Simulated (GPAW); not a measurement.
Crystal: CoPd3.

```xyz
4
Lattice="3.8504 0.0000 0.0000 0.0000 3.8504 0.0000 0.0000 0.0000 3.8504" Properties=species:S:1:pos:R:3 pbc="T T T"
Pd    1.9252    1.9252    0.0000
Pd    1.9252    0.0000    1.9252
Pd    0.0000    1.9252    1.9252
Co    0.0000    0.0000    0.0000
```

The cell comes from a database or a generator and needn't be the stable form of this composition.

Base run:

- Program: GPAW 26.7.0
- Functional: PBEsol
- Potentials or basis: PAW data sets generated in the run's folder for this functional
- Cutoff: 600 eV
- Basis: pw
- k mesh: 6 × 6 × 6
- Occupations: fermi-dirac, width 0.05 eV
- Spin: collinear spin, ferromagnetic start
- Starting moments: [0.0, 0.0, 0.0, 2.0] μB
- Hubbard terms: Co d U = 4 eV

Its results: pressure -0.3 GPa; net moment 3.00 μB per cell; site moments Pd +0.17; Co +2.47 μB.

Problem. The run is repeated on the same cell with these changes: hubbard terms from Co d U = 4 eV to Co d U = 1 eV. What comes out?

Solution. Pressure -5.4 GPa; net moment 2.76 μB per cell; site moments Pd +0.23; Co +2.11 μB.

Caveats: the U is typed as a test and isn't derived for this compound.

Not every run made on this cell is shown here.

Of two timed runs behind this (PBEsol+U band structure; inputs of 4 atoms), the shorter took 6.8 min of wall time and the longer 7.3 min, on one thread of Arm Neoverse V2. The hosts were shared with other jobs.
